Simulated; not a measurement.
## Calculated ⁶³Cu NMR of the central transition for Cu₂SO₄

Cell: a computed structure from the Materials Project (it need not be an observed phase).

```xyz
14
Lattice="0.0000 5.4355 7.5068 2.3030 0.0000 7.5068 2.3030 5.4355 0.0000" Properties=species:S:1:pos:R:3 pbc="T T T"
Cu    1.1515    2.7177    6.7304
Cu    1.1515    2.7177    0.7764
Cu    2.3030    5.4355   12.0366
Cu    2.3030    5.4355    2.9770
S     3.4545    8.1532   11.2602
S     2.3030    5.4355    7.5068
O     4.3057    9.0041   12.1474
O     4.3057    7.3023   10.3730
O     2.6033    9.0041   10.3730
O     2.6033    7.3023   12.1474
O     1.4518    4.5845    6.6196
O     1.4518    6.2864    8.3940
O     3.1542    6.2864    6.6196
O     3.1542    4.5845    8.3940
```

Atoms are numbered from 1 in the order listed; like atoms form one site, named after its first atom.

Method: Kohn–Sham DFT, r2SCAN, plane waves and PAW, scalar-relativistic, 500 eV cutoff, Γ-centred 6×6×6 k-points, Fermi–Dirac smearing 0.02 eV.

⁶³Cu has I = 3/2 and Q = -220.0 mb (Pyykkö 2018); at 14.1 T its Larmor frequency is ν₀ = 159.3 MHz. Only the quadrupole interaction is simulated: positions count from each site's isotropic chemical shift, and shift anisotropy, dipolar and J coupling are left out.

Problem. Simulate the second-order pattern (static powder, Gaussian broadening 50 kHz) of site Cu (2 O at 1.89 Å, angle 173°; also 2 O at 2.68 Å).

Solution. The calculation gives C_Q = 29.8 MHz and η = 0.31, so ν_Q = 14.9 MHz and the centre of gravity lies at -902 ppm (-144 kHz).

```csv
offset (kHz),height
-659.9,1
-615.1,20
-570.4,49
-525.6,55
-480.8,60
-436.1,66
-391.3,76
-346.6,96
-301.8,100
-257.0,80
-212.3,70
-167.5,66
-122.8,63
-78.0,62
-33.2,61
11.5,56
56.3,52
101.0,57
145.8,70
190.6,97
235.3,82
280.1,52
324.8,19
369.6,1
```

At Cu V_zz points along the line of its two bonds (within 3°).

At this cell the principal stresses reach 5 GPa in size with r2SCAN, which can matter for small gradients. The largest force is 0.4 eV/Å, so the atoms aren't at the calculated equilibrium and relaxing them would move these values. Semilocal functionals underestimate gradients at Cu(I) with two or three neighbours, in Cu₂O by a fifth to nearly a half.

Cost: the run behind this (14 atoms in its input) took 2.2 min on one thread of Arm Neoverse V1. Command: `dft run input.yaml --threads 1 --pin off --max-ram 2560MiB --backend cpu --events-out ev --progress --plain --runs-dir out`. The host was shared with other jobs. The program was a development build.
